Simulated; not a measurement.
What moves the field gradients of Ca₃V₂O₈?

Cell of run 1: a Materials Project structure (computed, not necessarily an observed phase).

Space group C2/m (No. 12); a = 9.5894, b = 5.5216, c = 7.0414 Å, β = 116.47°.

| site | Wyckoff | site symmetry | x | y | z |
| --- | --- | --- | --- | --- | --- |
| Ca1 | 4i | m | 0.8063 | 0.0000 | 0.4109 |
| Ca3 | 2a | 2/m | 0.0000 | 0.0000 | 0.0000 |
| V | 4i | m | 0.5968 | 0.0000 | 0.7880 |
| O6 | 8j | 1 | 0.4834 | 0.2556 | 0.6978 |
| O7 | 4i | m | 0.6843 | 0.0000 | 0.0564 |
| O8 | 4i | m | 0.2635 | 0.0000 | 0.3028 |

One atom of each set is listed; the run and its k-mesh use a cell of 13 atoms with edges of 5.53, 5.53, 7.04 Å.

All runs are DFT with the program (plane waves and PAW, scalar-relativistic unless spin–orbit coupling is named, Γ-centred meshes, Fermi–Dirac smearing where given) in this cell.

Run 1: PBE, gradients read without the response of the cores, atoms as given; 420 eV, 5×5×4 k-points, smearing 0.02 eV.
Run 2: r2SCAN, gradients read without the response of the cores, atoms as given; 500 eV, 5×5×4 k-points, smearing 0.02 eV.
Run 3: PBE, gradients read without the response of the cores, atoms as given; 300 eV, 5×5×4 k-points, smearing 0.02 eV; this cutoff lies below the one recommended for these PAW files.

```
run  Ca1 V_zz (η)   O6 V_zz (η)  O7 V_zz (η)   O8 V_zz (η)
  1  -6.14 (0.02)  -1.80 (0.43)  1.09 (0.05)  -1.79 (0.45)
  2  -6.32 (0.02)  -1.96 (0.56)  1.26 (0.04)  -1.94 (0.58)
  3             ?             ?            ?             ?
```

V_zz in 10²¹ V/m²; 4 of the 6 sets of like atoms are followed.

(1) Estimate the row of run 3.

Results:

(1) Ca1: -6.06 (0.02); O6: -1.72 (0.40); O7: 1.06 (0.04); O8: -1.70 (0.42). It lies nearest to run 1, from whose tensors on these sites it differs by 0.09 at most (largest principal value of the difference, on O8). Taken one at a time, the functional (r2SCAN with its higher cutoff) moves the tensors on these sites by up to 0.26 (largest principal value of the change, on O6), the cutoff by 0.09 (O8).

In run 2 the atoms aren't at the calculated equilibrium (largest force 0.38 eV/Å).

Cost: 3 timed runs behind this (inputs of 13 atoms) took 5.8 to 20 s of wall time each, on one thread of AMD EPYC 9R45 (Zen 5). Launch command: `dft run input.yaml --threads 1 --pin off --max-ram 3072MiB --backend cpu --events-out ev --progress --plain --runs-dir out`. The hosts were shared, so the times are rough. The program was a development build.
